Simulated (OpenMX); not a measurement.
Runs of OpenMX 3.8.5 on InP. Symmetry: F-43m, No. 216, cubic system. Conventional cell: a = 5.861 Å, b = 5.861 Å, c = 5.861 Å, α = 90.00°, β = 90.00°, γ = 90.00°. Around In (site symmetry -43m) lie 4 P at 2.54 Å. P (site symmetry -43m) is surrounded by 4 In at 2.54 Å. 

| task | level | potentials or basis | spin | cell | k mesh | smearing | SCF threshold | k mesh for the DOS | spin constraint | constraint strength | other keys | gap on the mesh (eV) | pressure (GPa) | moment (μB) |
| --- | --- | --- | --- | --- | --- | --- | --- | --- | --- | --- | --- | --- | --- | --- |
| density of states | LDA-PW92 | OpenMX 2013 LDA set, In7.0-s3p2d1, P7.0-s2p2d1, grid cutoff 500 Ry | collinear, ferromagnetic start | volume scaled by 1.04 | 9 × 9 × 9 | fermi-dirac 0.05 eV | 1e-08 Ha | 12 × 12 × 12 | - | - | several, not listed | 0.30 | (a) | 0.00 |
| density of states | LDA | OpenMX 2013 LDA set, In7.0-s3p2d2, P7.0-s2p2d1f1, grid cutoff 500 Ry | collinear, ferromagnetic start | as given | 9 × 9 × 9 | fermi-dirac 0.05 eV | 1e-08 Ha | 12 × 12 × 12 | - | - | - | (b) | 0.4 | 0.00 |
| band structure | PBE | OpenMX 2013 PBE set, In7.0-s3p2d2, P7.0-s2p2d1f1, grid cutoff 500 Ry | non-collinear, ferromagnetic start, moments held on the sites, SOC | as given | 7 × 7 × 7 | fermi-dirac 0.05 eV | 1e-07 Ha | - | directions and sizes | 0.2 eV | - | 0.81 | - | 0.00 |
| single point | PBE+D4 | OpenMX 2013 PBE set, In9.0-s3p2d2, P8.0-s2p2d1f1, grid cutoff 500 Ry | collinear, ferromagnetic start | as given | 9 × 9 × 9 | fermi-dirac 0.002585 eV | 1e-08 Ha | - | - | - | scf.ElectronicTemperature = 30 | 0.92 | 2.4 | 0.00 |
| band structure | PBE | OpenMX 2013 PBE set, In7.0-s3p2d2, P7.0-s2p2d1f1, grid cutoff 500 Ry | collinear, ferromagnetic start | cell strained at random at fixed volume | 9 × 9 × 9 | fermi-dirac 0.05 eV | 1e-08 Ha | - | - | - | - | 0.81 | 5.0 | 0.00 |

**Question.** Fill in the values left out.

**Answer.** (a) -2.8; (b) 0.64.

Caveats: the basis of atomic orbitals isn't converged, which shifts pressures, moduli and gaps; spin-orbit coupling is left out, which moves the levels of the heavy elements (some runs); total energies with and without spin-orbit coupling shouldn't be compared in this program (some runs).

A k mesh can miss the band edges, and rows without SOC leave out spin-orbit coupling on In.

Time and hardware: 5 timed runs behind this (inputs of 2 atoms) took 1.9 to 11 min of wall time each (median 4.1 min), on one thread of Arm Neoverse N1 or Intel Xeon at 2.7 GHz. For example: PBE band structure, 3.8 min; PBE band structure with spin-orbit coupling, 5.9 min; PBE+D4 single point, 11 min. The times give a sense of scale, and aren't a controlled comparison. The hosts were shared with other jobs.
